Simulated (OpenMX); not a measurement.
## InRh in OpenMX: convergence with ElectronicTemperature

Input of the first run (ElectronicTemperature 3000 K); the others differ in this setting and in those tied to it:

InRh.dat

```
System.CurrrentDirectory             ./
System.Name                          InRh
DATA.PATH                            ./DFT_DATA13
level.of.stdout                      1
level.of.fileout                     0
Species.Number                       2
<Definition.of.Atomic.Species
  In  In7.0-s3p2d1           In_PBE13
  Rh  Rh7.0-s3p2d1           Rh_PBE13
Definition.of.Atomic.Species>

Atoms.Number                         2
Atoms.SpeciesAndCoordinates.Unit     Ang
<Atoms.SpeciesAndCoordinates
    1  In    1.5844361760    1.6136124600    1.6090198080   6.500  6.500
    2  Rh    0.0033941520   -0.0329763280   -0.0168333320   7.500  7.500
Atoms.SpeciesAndCoordinates>

Atoms.UnitVectors.Unit               Ang
<Atoms.UnitVectors
     3.1960000000    0.0000000000    0.0000000000
     0.0000000000    3.1960000000    0.0000000000
     0.0000000000    0.0000000000    3.1960000000
Atoms.UnitVectors>

scf.XcType                           GGA-PBE
scf.SpinPolarization                 off
scf.ElectronicTemperature            3000.0
scf.energycutoff                     500.0
scf.maxIter                          100
scf.EigenvalueSolver                 band
scf.Kgrid                            7 7 7
scf.Mixing.Type                      rmm-diisk
scf.Init.Mixing.Weight               0.05
scf.Min.Mixing.Weight                0.001
scf.Max.Mixing.Weight                0.3
scf.Mixing.History                   25
scf.Mixing.StartPulay                8
scf.criterion                        1.0e-8
scf.stress.tensor                    on
MD.Type                              nomd
```

Potentials or basis: OpenMX 2013 PBE set, In7.0-s3p2d1, Rh7.0-s3p2d1, grid cutoff 500 Ry.

Run with:

```bash
$ openmx InRh.dat -nt 1 > InRh.std
```

The cell isn't the ideal one: atoms moved at random, drawn with an rms of 0.05 Å.

Hardware: 1 thread of AMD EPYC 9R45 96-Core Processor (Zen 5), with other jobs on the host.

**Question.** The values tried are 3000 K, 2000 K, 1200 K, 800 K, 500 K, 300 K, 150 K, 75 K, loosest first. From which on does the pressure stay within 0.1 GPa of the tightest run that finished?

**Answer.** From 1200 K on.

```tsv
ElectronicTemperature	energy less the tightest run, at zero smearing (meV/atom)	pressure (GPa)	largest force (eV/Å)	SCF cycles	CPU time (s)	peak memory (GiB)
3000 K	-2.95	13.47	0.488	16	75	0.83
2000 K	-5.21	13.01	0.486	16	69	0.83
1200 K	-3.92	12.85	0.486	16	72	0.82
800 K	-2.57	12.82	0.486	16	76	0.82
500 K	-1.47	12.81	0.486	17	79	0.83
300 K	-0.77	12.81	0.486	17	76	0.83
150 K	-0.25	12.81	0.486	16	70	0.82
75 K	0.00	12.81	0.486	18	75	0.83
```

Against the tightest run, the energy stays within 1 meV/atom from 300 K on; the largest force stays within 0.005 eV/Å from 3000 K on. The tightest run that finished is the yardstick and may itself not be fully converged.

Caveat, for the tightest run too: the basis of atomic orbitals isn't converged, which shifts pressures, moduli and gaps.
